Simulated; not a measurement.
Ni3Pb2S2 (Shandite):

```xyz
7
Lattice="2.7880 1.6097 4.5528 -2.7880 1.6097 4.5528 0.0000 -3.2193 4.5528" Properties=species:S:1:pos:R:3 pbc="T T T"
Pb    0.0000    0.0000    6.8292
Pb    0.0000    0.0000    0.0000
Ni   -1.3940    0.8048    2.2764
Ni    0.0000   -1.6097    2.2764
Ni    1.3940    0.8048    2.2764
S     0.0000    0.0000    3.8926
S     0.0000    0.0000    9.7657
```

Program: an electronic-structure code. Alike in all runs: task single point; level PBE; potentials or basis built-in PAW; cell as given; k mesh 6 × 6 × 6; cutoff (eV) 420; smearing fermi-dirac 0.05 eV. Hardware: 4 threads of Arm Neoverse V2, on a shared host.

Order these runs on this cell by their wall time, lowest first.
A. spin collinear, ferromagnetic start
B. spin collinear, ferrimagnetic start
C. spin off

C (3.1 s), A (12 s), B (96 s).

Caveats: the starting moments weren't kept (some runs).
